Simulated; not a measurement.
Input and command of a calculation (plane waves; scalar-relativistic PAW potentials unless the input names others):

```yaml
crystal:
  lattice:
    - [2.86637827, -5.24854972, 0.0]
    - [2.86637827, 5.24854972, 0.0]
    - [0.0, 0.0, 4.74143888]
  atoms:
    - { symbol: Ti, position: [0.17906755, 0.82093245, 0.75] }
    - { symbol: Ti, position: [0.82093245, 0.17906755, 0.25] }
    - { symbol: Ti, position: [0.16798949, 0.31440417, 0.75] }
    - { symbol: Ti, position: [0.31440417, 0.16798949, 0.25] }
    - { symbol: Ti, position: [0.83201051, 0.68559583, 0.25] }
    - { symbol: Ti, position: [0.68559583, 0.83201051, 0.75] }
    - { symbol: Sn, position: [0.66730007, 0.33269993, 0.75] }
    - { symbol: Sn, position: [0.33269993, 0.66730007, 0.25] }
basis:
  ecutwfc: 420
kpoints:
  mp_grid: { grid: [8, 8, 8] }
hamiltonian:
  xc: pbe
  hubbard: { sites: [{ species: Ti, l: d, u_eff: 4.0 }], double_counting: amf }
scf:
  occupations: { method: cold, width: 0.15 }
output:
  forces: true
  eigenvalues: true
  stress: true
```

```bash
dft run input.yaml --threads 2 --pin off --max-ram 5120MiB --backend cpu --events-out ev --progress --plain --runs-dir out
```

Abridged log:
```
Basis set: ecut = 420 eV, 2775 PW (Γ), exchange–correlation on 80×80×64 points (8 copies of the dense FFT grid, shifted against one another)
Bands: 60, of which v1, the nominal top of the filled ones, is band 50 counted from 1 (49 counted from 0)
Symmetry: 8 space group operations
k-points: 105 of 512
SCF iter   1: F=—  HF=-27051.254332 eV  |F-HF|=—  |Δ(HF+E_count)|=         —  Δρ=4.67e-2  dr2=8.77e0  ethr=3.10e-3  ⟨swp⟩=6.4  Hψ=25048  notcnv=0
SCF iter   2: F=—  HF=-27050.079802 eV  |F-HF|=—  |Δ(HF+E_count)|=    1.17e0  S|Δr|=    0.00e0  Δρ=3.55e-2  dr2=4.02e0  ethr=3.10e-3  ⟨swp⟩=3.6  Hψ=11436  notcnv=0  defer=233
SCF iter   3: F=—  HF=-27049.901116 eV  |F-HF|=—  |Δ(HF+E_count)|=   1.79e-1  S|Δr|=    0.00e0  Δρ=4.34e-2  dr2=5.83e0  ethr=3.10e-3  ⟨swp⟩=4.0  Hψ=13825  notcnv=0  defer=223
SCF iter   4: F=—  HF=-27049.345058 eV  |F-HF|=—  |Δ(HF+E_count)|=   5.56e-1  S|Δr|=    0.00e0  Δρ=6.97e-3  dr2=1.67e-1  ethr=3.10e-3  ⟨swp⟩=3.5  Hψ=12304  notcnv=0  defer=220
SCF iter   5: F=—  HF=-27049.317975 eV  |F-HF|=—  |Δ(HF+E_count)|=   2.71e-2  S|Δr|=    0.00e0  Δρ=3.53e-3  dr2=2.64e-2  ethr=1.67e-4  ⟨swp⟩=2.1  Hψ=8503  notcnv=0  defer=215
SCF iter   6: F=—  HF=-27049.322477 eV  |F-HF|=—  |Δ(HF+E_count)|=   4.50e-3  S|Δr|=    0.00e0  Δρ=1.55e-3  dr2=2.33e-3  ethr=2.64e-5  ⟨swp⟩=2.0  Hψ=7700  notcnv=0  defer=215
SCF iter   7: F=—  HF=-27049.324552 eV  |F-HF|=—  |Δ(HF+E_count)|=   2.07e-3  S|Δr|=    0.00e0  Δρ=1.00e-3  dr2=8.43e-4  ethr=2.33e-6  ⟨swp⟩=2.0  Hψ=11524  notcnv=0  defer=215
SCF iter   8: F=—  HF=-27049.326190 eV  |F-HF|=—  |Δ(HF+E_count)|=   1.64e-3  S|Δr|=    0.00e0  Δρ=4.50e-4  dr2=1.68e-4  ethr=8.43e-7  ⟨swp⟩=2.8  Hψ=11859  notcnv=0  defer=215
   ...
SCF iter  11: F=—  HF=-27049.327184 eV  |F-HF|=—  |Δ(HF+E_count)|=   4.14e-5  S|Δr|=    0.00e0  Δρ=3.05e-4  dr2=1.66e-4  ethr=1.68e-7  ⟨swp⟩=3.1  Hψ=13060  notcnv=0  defer=212
SCF iter  12: F=—  HF=-27049.327577 eV  |F-HF|=—  |Δ(HF+E_count)|=   3.93e-4  S|Δr|=    0.00e0  Δρ=2.03e-4  dr2=5.29e-5  ethr=1.66e-7  ⟨swp⟩=3.0  Hψ=12354  notcnv=0  defer=212
SCF iter  13: F=—  HF=-27049.327774 eV  |F-HF|=—  |Δ(HF+E_count)|=   1.97e-4  S|Δr|=    0.00e0  Δρ=1.28e-4  dr2=1.74e-5  ethr=5.29e-8  ⟨swp⟩=3.0  Hψ=12931  notcnv=0  defer=212
SCF iter  14: F=—  HF=-27049.327814 eV  |F-HF|=—  |Δ(HF+E_count)|=   3.99e-5  S|Δr|=    0.00e0  Δρ=8.93e-5  dr2=7.47e-6  ethr=1.74e-8  ⟨swp⟩=2.9  Hψ=12011  notcnv=0  defer=212
SCF iter  15: F=—  HF=-27049.327848 eV  |F-HF|=—  |Δ(HF+E_count)|=   3.41e-5  S|Δr|=    0.00e0  Δρ=4.63e-5  dr2=2.02e-6  ethr=7.47e-9  ⟨swp⟩=3.0  Hψ=12742  notcnv=0  defer=212
SCF iter  16: F=—  HF=-27049.327851 eV  |F-HF|=—  |Δ(HF+E_count)|=   2.78e-6  S|Δr|=    0.00e0  Δρ=2.86e-5  dr2=1.34e-6  ethr=2.02e-9  ⟨swp⟩=3.0  Hψ=12525  notcnv=0  defer=212
SCF iter  17: F=—  HF=-27049.327851 eV  |F-HF|=—  |Δ(HF+E_count)|=   3.54e-7  S|Δr|=    0.00e0  Δρ=1.38e-5  dr2=3.36e-7  ethr=1.34e-9  ⟨swp⟩=2.1  Hψ=9891  notcnv=0  defer=211
SCF iter  18: F=-27049.327851 eV  HF=-27049.327851 eV  |F-HF|=4.42e-9  |Δ(HF+E_count)|=   1.21e-7  S|Δr|=    0.00e0  Δρ=5.52e-6  dr2=3.21e-8  ethr=1.00e-10  ⟨swp⟩=12.7  Hψ=27948  notcnv=0
SCF 1 converged in 18 iterations: F = -27049.327851 eV  dr2 = 3.21e-8
SCF converged after 18 iterations
Stability not checked: this state was not tested for a lower state beside it, because cold or Methfessel-Paxton smearing, or corrected tetrahedra, fill the levels in a way that the test cannot read (fill_not_monotonic; see scf.lower_state_search)
Free energy (F): -27049.327851 eV
Harris-Foulkes:  -27049.327851 eV  (|F-HF|=4.42e-9)
Internal energy: -27049.325534 eV  (E = F + TS)
E sigma→0 (E₀):  -27049.327079 eV
Entropy (-TS):   -0.002317 eV (-0.290 meV/atom)
Fermi energy:    14.027850 eV
DFT+U double counting: amf (around mean field; hamiltonian.hubbard.double_counting)
--- Forces (eV/Å), atoms counted from 1 ---
  atom   1  Ti     0.00000000     0.16475164     0.00000000
  atom   2  Ti     0.00000000    -0.16475164     0.00000000
  atom   3  Ti     0.05940910    -0.11764806     0.00000000
  atom   4  Ti     0.05940910     0.11764806     0.00000000
  atom   5  Ti    -0.05940910     0.11764806     0.00000000
  atom   6  Ti    -0.05940910    -0.11764806     0.00000000
  atom   7  Sn     0.00000000    -0.08013420     0.00000000
  atom   8  Sn     0.00000000     0.08013420     0.00000000
--- Stress (GPa, compression-positive) ---
        2.939198       0.000000       0.000000
        0.000000       0.599792       0.000000
        0.000000       0.000000       3.025733
  P = ⅓ Tr σ = 2.1882 GPa (21.882 kbar)
Occupation matrices written to <dir>
```

Apart from outputs and empty bands, the input differs from a reference run on usual settings in hamiltonian.hubbard: not typed → {"sites": [{"species": "Ti", "l": "d", "u_eff": 4.0}], "double_counting": "amf"}; scf.occupations.method: "gaussian" → "cold"; scf.occupations.width: 0.1 → 0.15. The reference, at the same geometry (not necessarily relaxed), gave pressure 1.22 GPa, largest force 0.103 eV/Å, no gap on the mesh. This run converged in 18 SCF iterations (reference: 7) with an energy at zero smearing 63.49 meV/atom below the reference's (the Hamiltonian itself differs), pressure 2.19 GPa, largest force 0.165 eV/Å, no gap on the mesh.

The run took 65 s on 2 threads of Arm Neoverse V2, on a shared host, peak memory 1.5 GiB.